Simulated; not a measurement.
Space group Pm-3m (No. 221). a = 2.996 Å, b = 2.996 Å, c = 2.996 Å, α = 90.00°, β = 90.00°, γ = 90.00°
```csv
atom,site,symmetry,x,y,z
V,1b,m-3m,0.5000,0.5000,0.5000
Ru,1a,m-3m,0.0000,0.0000,0.0000
```

Equation of state of this VRu structure (not necessarily the ground state), with shape and atoms relaxed at each volume where symmetry leaves them free. It has no gap at any of these volumes. Computed with an electronic-structure code, DFT r2SCAN, scalar-relativistic, plane waves, PAW.

Plane waves to 500 eV, a k mesh through Γ of 14×14×14 on the computed 2-atom cell and Gaussian smearing (0.10 eV); collinear spin.

| V (Å³/atom) | E − E(largest V) (meV/atom) | P (GPa) |
| --- | --- | --- |
| 12.645 | 8.51 | 17.87 |
| 13.048 | -23.83 | 8.13 |
| 13.452 | -33.65 | 0.00 |
| 13.855 | -24.79 | -6.84 |
| 14.259 | 0.00 | -12.62 |

Fit a third-order Birch–Murnaghan equation to E(V).

V0 = 13.45 Å³/atom, B0 = 249 GPa, B0' = 4.8.

The state reached may not be the lowest one.

Cost: 5 runs of about 4 core-minutes in all, on Arm Neoverse V1 (shared hosts).